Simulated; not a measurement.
All cells below were computed with r2SCAN (plane-wave PAW, no spin polarisation, atoms fixed as given).

Problem. Which of them gave these results: gap on the mesh 4.30 eV, pressure -1.2 GPa, largest force 0.99 eV/Å, largest positive Bader charge +1.62 e?
A.
MoRh3 (500 eV, 7×7×8 mesh on the cell that ran, as a rule the primitive one, gaussian 0.1232 eV)
```
Mo Rh
1.0
     2.75156    4.76584    0.00000
    -2.75156    4.76584    0.00000
     0.00000    0.00000    4.38757
Mo Rh
2 6
Cartesian
  -0.0003 3.1774 1.0969
  -0.0003 6.3543 3.2907
  0.0000 7.9399 1.0969
  -1.3730 3.9699 3.2907
  -1.3730 5.5617 1.0969
  0.0000 1.5918 3.2907
  1.3730 5.5617 1.0969
  1.3730 3.9699 3.2907
```
B.
BaIF (500 eV, 6×6×4 mesh on the cell that ran, as a rule the primitive one, fermi-dirac 0.0144 eV)
Space group P4/nmm:1 (No. 129). a = 4.755 Å, b = 4.755 Å, c = 7.849 Å, α = 90.00°, β = 90.00°, γ = 90.00°
```csv
atom,site,symmetry,x,y,z
Ba,2c,4mm,0.5000,0.0000,0.1911
I,2c,4mm,0.5000,0.0000,0.6497
F,2a,-4m2,0.0000,0.0000,0.0000
```
C.
Rb2PdCl6 (500 eV, 5×5×5 mesh on the cell that ran, as a rule the primitive one, fermi-dirac 0.0187 eV)
```cif
data_structure
_symmetry_space_group_name_H-M 'Fm-3m'
_symmetry_Int_Tables_number 225
_cell_length_a 9.5610
_cell_length_b 9.5610
_cell_length_c 9.5610
_cell_angle_alpha 90.000
_cell_angle_beta 90.000
_cell_angle_gamma 90.000
_cell_volume 874.01
loop_
_atom_site_label
_atom_site_type_symbol
_atom_site_symmetry_multiplicity
_atom_site_Wyckoff_symbol
_atom_site_fract_x
_atom_site_fract_y
_atom_site_fract_z
_atom_site_occupancy
Pd1 Pd 4 a 0.00000 0.00000 0.00000 1
Rb1 Rb 8 c 0.25000 0.75000 0.75000 1
Cl1 Cl 24 e 0.25000 0.00000 0.00000 1
```

Solution. B. The others gave Rb2PdCl6: gap 0.93 eV, 0.5 GPa; MoRh3: no gap, -7.5 GPa.

Origins: BaIF, a known structure type with other elements, at an estimated volume; Rb2PdCl6, a known structure type with other elements, at an estimated volume; MoRh3, a database entry at a rescaled volume. Caveats for one or more cells: no spin-orbit coupling, which can shift this gap by tenths of an eV.

Timing: 3 timed runs behind this (inputs of 6 to 9 atoms) needed 47 s to 2.6 min of wall time each, on one thread (processor not recorded). The program was a development build.
